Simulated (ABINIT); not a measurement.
Crystal: AlGaP2.

```
Ga P Al
1.0
     3.86549    0.00000    0.00000
     0.00000    3.86549    0.00000
     0.00000    0.00000    5.45561
Ga P Al
1 2 1
Direct
  0.00000 0.00000 0.00000
  0.50000 0.00000 0.74961
  0.00000 0.50000 0.25039
  0.50000 0.50000 0.50000
```

The cell comes from a database or a generator and needn't be the stable form of this composition.

Base run:

| Property | Result |
| --- | --- |
| Program | ABINIT 10.8.3 (patched build) |
| Functional | PBEsol |
| Potentials or basis | JTH PAW PBE v2.0 |
| Cutoff | 544 eV |
| k mesh | 7 × 7 × 5 |
| Occupations | fermi-dirac, width 0.05 eV |
| Spin | no spin polarisation |

Its results: band gap on the k mesh 1.50 eV, indirect (least direct gap 1.55 eV); pressure -0.2 GPa; largest force 0.061 eV/Å.

Question: The run is repeated on the same cell with these changes: functional from PBEsol to r2SCAN; cutoff from 544 eV to 653 eV; fine-grid cutoff from 1088.46 eV to 1251.72 eV. What comes out?

Answer: Band gap on the k mesh 1.94 eV, indirect (least direct gap 1.99 eV); pressure -0.1 GPa; largest force 0.008 eV/Å.

Caveats: the PAW data sets were made with another functional, which shifts forces and pressure a little.

Wall-clock times with 4 atoms in the input: PBEsol band structure, 79 s; r2SCAN band structure, 4.5 min. They ran on one thread of Arm Neoverse V2. Launch command: `abinit run.abi > log 2>&1`. The times give a sense of scale, and aren't a controlled comparison. The hosts were shared, so the times are rough.
